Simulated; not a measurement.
Input and command of a plane-wave DFT calculation:

```yaml
crystal:
  lattice:
    - [3.66050052, 0.0, 3.66050052]
    - [0.0, 3.66050052, 3.66050052]
    - [0.0, 0.0, 7.32100104]
  atoms:
    - { symbol: Fe, position: [0.0, 0.5, 0.0], spin: 4.0 }
    - { symbol: Fe, position: [0.5, 0.5, 0.5], spin: 4.0 }
    - { symbol: Fe, position: [0.5, 0.0, 0.0], spin: 4.0 }
    - { symbol: Ge, position: [0.0, 0.0, 0.0] }
    - { symbol: Fe, position: [0.0, 0.5, 0.5], spin: -4.0 }
    - { symbol: Fe, position: [0.5, 0.5, 0.0], spin: -4.0 }
    - { symbol: Fe, position: [0.5, 0.0, 0.5], spin: -4.0 }
    - { symbol: Ge, position: [0.0, 0.0, 0.5] }
basis:
  ecutwfc: 420
kpoints:
  mp_grid: { grid: [12, 12, 6] }
hamiltonian:
  xc: pbe
scf:
  occupations: { method: gaussian, width: 0.1 }
  lower_state_search: "off"
output:
  forces: true
  stress: true
  eigenvalues: true
  populations: true
magnetization:
  spin_polarized: true
```

```bash
dft run input.yaml --threads 1 --pin off --max-ram 2560MiB --backend cpu --events-out ev --progress --plain --runs-dir out
```

Processor: Arm Neoverse V1, 1 thread, on a host shared with other jobs.

Task: Estimate time, memory and problem size.

Result: About 110 s on 1 thread of Arm Neoverse V1 (shared host), peak memory 1.1 GiB. It solves 89 bands at 98 k points (the mesh reduced by the symmetry that the task leaves, which can be less than the crystal's) with about 1917 plane waves, in 12 SCF iterations.
